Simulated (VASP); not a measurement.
# BeS (F-43m) in VASP: notebook

Runs on BeS. Level: PBE. Tasks: single point.

All numbers are computed with VASP 6.6.1; they aren't measurements. Logs are shortened: lines on timing, memory, paths and dates and some standing lists are left out, and cuts for length are marked.

## Step 1: Starting point

Symmetry: F-43m, No. 216, cubic system. The conventional cell has a = 4.876 Å, b = 4.876 Å, c = 4.876 Å, α = 90.00°, β = 90.00°, γ = 90.00°. Around Be (site symmetry -43m) lie 4 S at 2.11 Å. S (site symmetry -43m) is surrounded by 4 Be at 2.11 Å.

## Step 2: Single point, PBE (strained and moved within a subgroup)

INCAR

```
PREC = Accurate ; ENCUT = 520
EDIFF = 1E-7 ; ISMEAR = 0
SIGMA = 0.02 ; LREAL = False
LASPH = True ; NELM = 100
ALGO = Fast ; ISIF = 2
LWAVE = False ; LCHARG = True
GGA = PE ; LELF = True
LVHAR = True ; NBANDS = 11
```

KPOINTS

```
regular mesh
0
Gamma
  8 8 8
```

POSCAR

```
BeS
1.0
    0.0247592500      2.5442130000      2.5576475000
    2.5608000000      0.0124645000      2.5699422500
    2.5370592500      2.5327670000      0.0362052500
Be S
1 1
Direct
   -0.0026144330     -0.0072989691      0.0208164948
    0.7526144330      0.7572989691      0.7291835052
```

Potentials or basis: VASP PAW PBE potentials, release 64 (Be, S).

On the command line:

```bash
$ cat potpaw_PBE.64/Be/POTCAR potpaw_PBE.64/S/POTCAR > POTCAR
$ mpirun -np 1 vasp_std > vasp.out
```

OUTCAR:

```text
PREC = Accurate
   ENCUT = 520
   EDIFF = 1E-7
   ISMEAR = 0
   LREAL = False
   LASPH = True
   NELM = 100
   ISIF = 2
   GGA = PE

 ion  position               nearest neighbor table
   1  0.997  0.993  0.021-   2 2.06   2 2.21   2 2.25   2 2.29
   2  0.753  0.757  0.729-   1 2.06   1 2.21   1 2.25   1 2.29

  LATTYP: Found a triclinic cell.
 ALAT       =     3.5594175536
 B/A-ratio  =     1.0067631760
 C/A-ratio  =     1.0072132790
 COS(alpha) =     0.0017281446
 COS(beta)  =     0.4900597187
 COS(gamma) =     0.4993495591

  Lattice vectors:

 A1 = (  -2.5123000000,   0.0114460000,   2.5214422500)
 A2 = (  -2.5360407500,   2.5317485000,  -0.0122947500)
 A3 = (  -2.5370592500,  -2.5327670000,  -0.0362052500)

Analysis of symmetry for initial positions (statically):
=====================================================================
 Subroutine PRICEL returns:
 Original cell was already a primitive cell.

 Routine SETGRP: Setting up the symmetry group for a
 triclinic supercell.

 Subroutine GETGRP returns: Found  1 space group operations
 (whereof  1 operations were pure point group operations)
 out of a pool of  2 trial point group operations.

The static configuration has the point symmetry C_1 .

Analysis of symmetry for dynamics (positions and initial velocities):
=====================================================================
 Subroutine PRICEL returns:
 Original cell was already a primitive cell.

 Routine SETGRP: Setting up the symmetry group for a
 triclinic supercell.

 Subroutine GETGRP returns: Found  1 space group operations
 (whereof  1 operations were pure point group operations)
 out of a pool of  2 trial point group operations.

The dynamic configuration has the point symmetry C_1 .

 Subroutine INISYM returns: Found  1 space group operations
 (whereof  1 operations are pure point group operations),
 and found     1 'primitive' translations

----------------------------------------------------------------------------------------

                                     Primitive cell

  volume of cell :      32.6993

  direct lattice vectors                    reciprocal lattice vectors
     0.024759250  2.544213000  2.557647500    -0.199044624  0.196560401  0.197383208
     2.560800000  0.012464500  2.569942250     0.195289117 -0.198414432  0.195481733
     2.537059250  2.532767000  0.036205250     0.198983064  0.198352873 -0.199237240
[... 91 lines left out ...]
   ISYM   =      2    0-nonsym 1-usesym 2-fastsym
   POTIM  = 0.5000    time-step for ionic-motion
   TEBEG  =    0.0;   TEEND  =   0.0 temperature during run
   PSTRESS=    0.0 pullay stress
   NELECT =       8.0000    total number of electrons
   NUPDOWN=      -1.0000    fix difference up-down
   EMIN   =  10.00;   EMAX   =-10.00  energy-range for DOS
   EFERMI =   0.00;   METHOD = LEGACY
   ISMEAR =     0;   SIGMA  =   0.02  broadening in eV -4-tet -1-fermi 0-gaus
   EFERMI_NEDOS =   21; number of points for ismear=-14 and -15
   IALGO  =     68    algorithm
   IMIX   =      4    mixing-type and parameters
     AMIX     =   0.40;   BMIX     =  1.00
     AMIX_MAG =   1.60;   BMIX_MAG =  1.00
  volume/ion in A,a.u.               =      16.35       110.33
  Fermi-wavevector in a.u.,A,eV,Ry     =   1.023903  1.934896 14.264040  1.048377
  Thomas-Fermi vector in A             =   2.157661
   LORBIT       =      0    0 simple, 1 ext, 2 COOP (PROOUT), +10 PAW based schemes
   GGA     = PE    functional components
   LHFCALC =     F    Hartree Fock is set to
   AEXX    =    0.0000 exact exchange contribution
   IVDW    =     0    specifies the selected vdW correction
   LEPSILON=     F    determine dielectric tensor
   LRPA    =     F    only Hartree local field effects (RPA)
 non-spin polarized calculation
 RMM-DIIS sequential band-by-band and
 Gauss-broadening in eV      SIGMA  =   0.02
  energy-cutoff  :      520.00
  volume of cell :       32.70
 maximum number of plane-waves:       904
   NGX = 13   NGY = 13   NGZ = 13

 number of electron       8.0000001 magnetization

 Free energy of the ion-electron system (eV)
  ---------------------------------------------------
  ext. energy  EPLUGINS =         0.00000000
  ---------------------------------------------------
  free energy    TOTEN  =        -9.84343717 eV

  energy without entropy =       -9.84343717  energy(sigma->0) =       -9.84343717

 E-fermi :   3.2016     XC(G=0):  -9.1718

 val. band max:        3.0593118808   @ k =   0.0000   0.0000   0.0000
 cond. band min:       6.1978236152   @ k =  -0.0000   0.5000   0.5000
 fundamental gap:      3.1385117344
 Fermi energy:         3.2016169924

 k-point     1 :       0.0000    0.0000    0.0000
  band No.  band energies     occupation
      1     -10.0073      2.00000
      2       2.4213      2.00000
      3       3.0014      2.00000
      4       3.0593      2.00000
      5       7.5640      0.00000
      6       8.3232      0.00000
      7       8.4572      0.00000
      8       9.0062      0.00000
      9      15.3459      0.00000
     10      15.4622      0.00000
     11      16.5847      0.00000
[... 309 lines left out ...]
 k-point    24 :       0.2500    0.3750    0.0000
  band No.  band energies     occupation
      1      -8.9237      2.00000
      2      -0.6135      2.00000
      3       0.9815      2.00000
      4       1.3066      2.00000
      5       7.3330      0.00000
      6       9.1546      0.00000
      7      11.3595      0.00000
      8      11.9455      0.00000
      9      14.6905      0.00000
     10      17.2887      0.00000
     11      18.3041      0.00000

 [... further k-points ...]

------------------------ aborting loop because EDIFF is reached ----------------------------------------

  FORCE on cell =-STRESS in cart. coord.  units (eV):
  Direction    XX          YY          ZZ          XY          YZ          ZX
  --------------------------------------------------------------------------------------
  -------------------------------------------------------------------------------------
  Total       -1.6077572     -1.5865909     -1.6700241      0.2033966     -0.2871749     -0.4004099
  in kB      -78.7758341    -77.7387419    -81.8267447      9.9658949    -14.0708095    -19.6190238
  external PRESSURE =     -79.4471069 kB  Pullay stress =       0.0000000 kB

 VOLUME and BASIS-vectors are now :
 -----------------------------------------------------------------------------
  energy-cutoff  :      520.00
  volume of cell :       32.70
      direct lattice vectors                 reciprocal lattice vectors
     0.024759250  2.544213000  2.557647500    -0.199044624  0.196560401  0.197383208
     2.560800000  0.012464500  2.569942250     0.195289117 -0.198414432  0.195481733
     2.537059250  2.532767000  0.036205250     0.198983064  0.198352873 -0.199237240

 POSITION                                       TOTAL-FORCE (eV/Angst)
 -----------------------------------------------------------------------------------
      2.61962      2.60266      5.10290        -0.508016     -0.613723      0.454303
      3.80791      3.77110      3.89754         0.508016      0.613723     -0.454303
 -----------------------------------------------------------------------------------
    total drift:                                0.000049     -0.000020     -0.000009

  FREE ENERGIE OF THE ION-ELECTRON SYSTEM (eV)
  ---------------------------------------------------
  free  energy   TOTEN  =        -9.8434371732 eV

  energy  without entropy=       -9.8434371732  energy(sigma->0) =       -9.84343717
```

Run time: 46 s. Hardware: 1 thread of Intel Xeon 6975P-C (Granite Rapids), shared host; peak memory 0.21 GiB.

What came out:

- Free energy: -9.8434 eV
- Pressure: -7.9 GPa
- Largest force: 0.917 eV/Å
- Band gap on the k mesh: 3.14 eV, indirect (least direct gap 4.50 eV)

Forces on the atoms (eV/Å):
```
Be  -0.508 -0.614  0.454
S    0.508  0.614 -0.454
```

A k mesh can miss the band edges.

## Step 3: Single point, PBE

INCAR

```
SYSTEM = BeS
  PREC = Accurate
  ENCUT = 520
  EDIFF = 1E-7
  ISMEAR = 0
  SIGMA = 0.02
  LREAL = .FALSE.
  LASPH = .TRUE.
  NELM = 60
  ALGO = Normal
  ISIF = 2
  LWAVE = .FALSE.
  LCHARG = .FALSE.
  GGA = PE
  NBANDS = 11
```

KPOINTS

```
Automatic mesh
0
G
  8 8 8
  0 0 0
```

POSCAR

```
BeS
1.0
    0.0000000000      2.4379189249      2.4379189249
    2.4379189249      0.0000000000      2.4379189249
    2.4379189249      2.4379189249      0.0000000000
Be S
1 1
Direct
    0.0000000000      0.0000000000      0.0000000000
    0.2500000000      0.2500000000      0.2500000000
```

Potentials or basis: VASP PAW PBE potentials, release 64 (Be, S).

On the command line:

```bash
$ cat potpaw_PBE.64/Be/POTCAR potpaw_PBE.64/S/POTCAR > POTCAR
$ mpirun -np 1 vasp_std > vasp.out
```

Run time: 7.2 s. Hardware: 1 thread of Intel Xeon 6975P-C (Granite Rapids), shared host; peak memory 0.14 GiB.

Results (log left out):

```yaml
Free_energy: -10.0133 eV
Pressure: 0.0 GPa
Band_gap_on_the_k_mesh: 3.15 eV, indirect (least direct gap 5.68 eV)
```

Levels at points of the mesh, in eV from the valence-band top:
| k point | band 1 | band 2 | band 3 | band 4 | band 5 | band 6 | band 7 | band 8 |
| --- | --- | --- | --- | --- | --- | --- | --- | --- |
| (0.00, 0.00, 0.00) | -13.59 | 0.00 | 0.00 | 0.00 | 5.68 | 5.68 | 5.68 | 5.75 |
| (0.50, 0.00, 0.00) | -12.02 | -5.69 | -1.01 | -1.01 | 5.42 | 6.57 | 6.57 | 11.13 |
| (0.50, 0.50, 0.00) | -11.49 | -4.94 | -2.59 | -2.59 | 3.15 | 4.93 | 12.65 | 12.65 |

## Step 4: Single point, PBE

INCAR

```
SYSTEM = BeS
PREC     = Accurate       ! precision mode
ENCUT    = 520            ! plane-wave cutoff, eV
EDIFF    = 1E-6           ! SCF threshold, eV
ISMEAR   = 0              ! smearing method
SIGMA    = 0.02           ! smearing width, eV
LREAL    = .False.        ! projectors in reciprocal space
LASPH    = .True.         ! aspherical terms in the spheres
NELM     = 100            ! most SCF steps
ALGO     = Fast           ! electronic algorithm
ISIF     = 2              ! what is computed and relaxed
LWAVE    = .False.        ! write WAVECAR
LCHARG   = .False.        ! write CHGCAR
GGA      = PE             ! functional
NBANDS   = 11             ! bands
```

KPOINTS

```
regular mesh
0
Gamma
  8 8 8
  0 0 0
```

POSCAR is that of step 3.

Potentials or basis: VASP PAW PBE potentials, release 64 (Be, S).

On the command line:

```bash
$ cat potpaw_PBE.64/Be/POTCAR potpaw_PBE.64/S/POTCAR > POTCAR
$ mpirun -np 1 vasp_std > vasp.out
```

OUTCAR:

```text
SYSTEM = BeS
   PREC = Accurate
   ENCUT = 520
   EDIFF = 1E-6
   ISMEAR = 0
   LREAL = .False.
   LASPH = .True.
   NELM = 100
   ISIF = 2
   GGA = PE

 ion  position               nearest neighbor table
   1  0.000  0.000  0.000-   2 2.11   2 2.11   2 2.11   2 2.11
   2  0.250  0.250  0.250-   1 2.11   1 2.11   1 2.11   1 2.11

  LATTYP: Found a face centered cubic cell.
 ALAT       =     4.8758378498

  Lattice vectors:

 A1 = (   0.0000000000,   2.4379189249,   2.4379189249)
 A2 = (   2.4379189249,   0.0000000000,   2.4379189249)
 A3 = (   2.4379189249,   2.4379189249,   0.0000000000)

Analysis of symmetry for initial positions (statically):
=====================================================================
 Subroutine PRICEL returns:
 Original cell was already a primitive cell.

 Routine SETGRP: Setting up the symmetry group for a
 face centered cubic supercell.

 Subroutine GETGRP returns: Found 24 space group operations
 (whereof 24 operations were pure point group operations)
 out of a pool of 48 trial point group operations.

The static configuration has the point symmetry T_d .

Analysis of symmetry for dynamics (positions and initial velocities):
=====================================================================
 Subroutine PRICEL returns:
 Original cell was already a primitive cell.

 Routine SETGRP: Setting up the symmetry group for a
 face centered cubic supercell.

 Subroutine GETGRP returns: Found 24 space group operations
 (whereof 24 operations were pure point group operations)
 out of a pool of 48 trial point group operations.

The dynamic configuration has the point symmetry T_d .

 Subroutine INISYM returns: Found 24 space group operations
 (whereof 24 operations are pure point group operations),
 and found     1 'primitive' translations

----------------------------------------------------------------------------------------

                                     Primitive cell

  volume of cell :      28.9793

  direct lattice vectors                    reciprocal lattice vectors
     0.000000000  2.437918925  2.437918925    -0.205092956  0.205092956  0.205092956
     2.437918925  0.000000000  2.437918925     0.205092956 -0.205092956  0.205092956
     2.437918925  2.437918925  0.000000000     0.205092956  0.205092956 -0.205092956

  length of vectors
     3.447738008  3.447738008  3.447738008     0.355231421  0.355231421  0.355231421

  position of ions in fractional coordinates (direct lattice)
     0.000000000  0.000000000  0.000000000
     0.250000000  0.250000000  0.250000000

  ion indices of the primitive-cell ions
   primitive index   ion index
                 1           1
                 2           2

----------------------------------------------------------------------------------------

 KPOINTS: regular mesh

Automatic generation of k-mesh.
 Grid dimensions read from file:
 generate k-points for:    8    8    8

 Generating k-lattice:

  Cartesian coordinates                     Fractional coordinates (reciprocal lattice)
    -0.025636620  0.025636620  0.025636620     0.125000000  0.000000000  0.000000000
     0.025636620 -0.025636620  0.025636620     0.000000000  0.125000000  0.000000000
     0.025636620  0.025636620 -0.025636620     0.000000000  0.000000000  0.125000000

  Length of vectors
[... 38 lines left out ...]
   number of dos      NEDOS =    301   number of ions     NIONS =      2
   total plane-waves  NPLWV =  21952
   dimension x,y,z NGX =    28 NGY =   28 NGZ =   28
   dimension x,y,z NGXF=    56 NGYF=   56 NGZF=   56
   ions per type =               1   1
   NGX,Y,Z   is equivalent  to a cutoff of  13.50, 13.50, 13.50 a.u.
   NGXF,Y,Z  is equivalent  to a cutoff of  27.00, 27.00, 27.00 a.u.
 SYSTEM =  BeS
   PREC   = accura    normal or accurate (medium, high low for compatibility)
   ISTART =      0    job   : 0-new  1-cont  2-samecut
   ICHARG =      2    charge: 1-file 2-atom 10-const
   ISPIN  =      1    spin polarized calculation?
   LNONCOLLINEAR =      F non collinear calculations
   LSORBIT =      F    spin-orbit coupling
   LASPH  =      T    aspherical Exc in radial PAW
   ENCUT  =  520.0 eV  38.22 Ry    6.18 a.u.   6.41  6.41  6.41*2*pi/ulx,y,z
   NELM   =    100;   NELMIN=  2; NELMDL= -5     # of ELM steps
   EDIFF  = 0.1E-05   stopping-criterion for ELM
   LREAL  =      F    real-space projection
   EDIFFG = 0.1E-04   stopping-criterion for IOM
   NSW    =      0    number of steps for IOM
   IBRION =     -1    ionic relax: 0-MD 1-quasi-New 2-CG
   NFREE  =      0    steps in history (QN), initial steepest desc. (CG)
   ISIF   =      2    stress and relaxation
   ISYM   =      2    0-nonsym 1-usesym 2-fastsym
   POTIM  = 0.5000    time-step for ionic-motion
   TEBEG  =    0.0;   TEEND  =   0.0 temperature during run
   PSTRESS=    0.0 pullay stress
   NELECT =       8.0000    total number of electrons
   NUPDOWN=      -1.0000    fix difference up-down
   EMIN   =  10.00;   EMAX   =-10.00  energy-range for DOS
   EFERMI =   0.00;   METHOD = LEGACY
   ISMEAR =     0;   SIGMA  =   0.02  broadening in eV -4-tet -1-fermi 0-gaus
   EFERMI_NEDOS =   21; number of points for ismear=-14 and -15
   IALGO  =     68    algorithm
   IMIX   =      4    mixing-type and parameters
     AMIX     =   0.40;   BMIX     =  1.00
     AMIX_MAG =   1.60;   BMIX_MAG =  1.00
  volume/ion in A,a.u.               =      14.49        97.78
  Fermi-wavevector in a.u.,A,eV,Ry     =   1.065963  2.014378 15.459996  1.136278
  Thomas-Fermi vector in A             =   2.201532
   LORBIT       =      0    0 simple, 1 ext, 2 COOP (PROOUT), +10 PAW based schemes
   GGA     = PE    functional components
   LHFCALC =     F    Hartree Fock is set to
   AEXX    =    0.0000 exact exchange contribution
   IVDW    =     0    specifies the selected vdW correction
   LEPSILON=     F    determine dielectric tensor
   LRPA    =     F    only Hartree local field effects (RPA)
 non-spin polarized calculation
 RMM-DIIS sequential band-by-band and
 Gauss-broadening in eV      SIGMA  =   0.02
  energy-cutoff  :      520.00
  volume of cell :       28.98
 maximum number of plane-waves:       799
 NGX is ok and might be reduce to    28
   NGX = 13   NGY = 13   NGZ = 13

 number of electron       7.9999999 magnetization

 Free energy of the ion-electron system (eV)
  ---------------------------------------------------
  ext. energy  EPLUGINS =         0.00000000
  ---------------------------------------------------
  free energy    TOTEN  =       -10.01333884 eV

  energy without entropy =      -10.01333884  energy(sigma->0) =      -10.01333884

 E-fermi :   4.0928     XC(G=0):  -9.6648

 val. band max:        4.0115701498   @ k =   0.0000   0.0000   0.0000
 cond. band min:       7.1573831155   @ k =   0.5000   0.5000   0.0000
 fundamental gap:      3.1458129656
 Fermi energy:         4.0927615764

 k-point     1 :       0.0000    0.0000    0.0000
  band No.  band energies     occupation
      1      -9.5751      2.00000
      2       4.0116      2.00000
      3       4.0116      2.00000
      4       4.0116      2.00000
      5       9.6871      0.00000
      6       9.6871      0.00000
      7       9.6871      0.00000
      8       9.7630      0.00000
      9      16.7938      0.00000
     10      16.7938      0.00000
     11      18.7600      0.00000
[... 309 lines left out ...]
 k-point    24 :      -0.3750    0.2500    0.1250
  band No.  band energies     occupation
      1      -7.7403      2.00000
      2      -1.1484      2.00000
      3       1.2861      2.00000
      4       2.2146      2.00000
      5      10.1180      0.00000
      6      10.5618      0.00000
      7      13.0756      0.00000
      8      14.4566      0.00000
      9      15.4025      0.00000
     10      19.2416      0.00000
     11      19.8659      0.00000

 [... further k-points ...]

------------------------ aborting loop because EDIFF is reached ----------------------------------------

  FORCE on cell =-STRESS in cart. coord.  units (eV):
  Direction    XX          YY          ZZ          XY          YZ          ZX
  --------------------------------------------------------------------------------------
  -------------------------------------------------------------------------------------
  Total        0.0031620      0.0031620      0.0031620      0.0000000      0.0000000      0.0000000
  in kB        0.1748180      0.1748180      0.1748180      0.0000000      0.0000000      0.0000000
  external PRESSURE =       0.1748180 kB  Pullay stress =       0.0000000 kB

 VOLUME and BASIS-vectors are now :
 -----------------------------------------------------------------------------
  energy-cutoff  :      520.00
  volume of cell :       28.98
      direct lattice vectors                 reciprocal lattice vectors
     0.000000000  2.437918925  2.437918925    -0.205092956  0.205092956  0.205092956
     2.437918925  0.000000000  2.437918925     0.205092956 -0.205092956  0.205092956
     2.437918925  2.437918925  0.000000000     0.205092956  0.205092956 -0.205092956

 POSITION                                       TOTAL-FORCE (eV/Angst)
 -----------------------------------------------------------------------------------
      0.00000      0.00000      0.00000         0.000000     -0.000000     -0.000000
      1.21896      1.21896      1.21896        -0.000000      0.000000      0.000000
 -----------------------------------------------------------------------------------
    total drift:                               -0.000000     -0.000000      0.000000

  FREE ENERGIE OF THE ION-ELECTRON SYSTEM (eV)
  ---------------------------------------------------
  free  energy   TOTEN  =       -10.0133388432 eV

  energy  without entropy=      -10.0133388432  energy(sigma->0) =      -10.01333884
```

Wall time 6.7 s (1 thread of Intel Xeon 6975P-C (Granite Rapids), shared host); peak memory 0.14 GiB.

Results:

```
Free energy            : -10.0133 eV
Pressure               : 0.0 GPa
Band gap on the k mesh : 3.15 eV, indirect (least direct gap 5.68 eV)
```

A k mesh can miss the band edges.
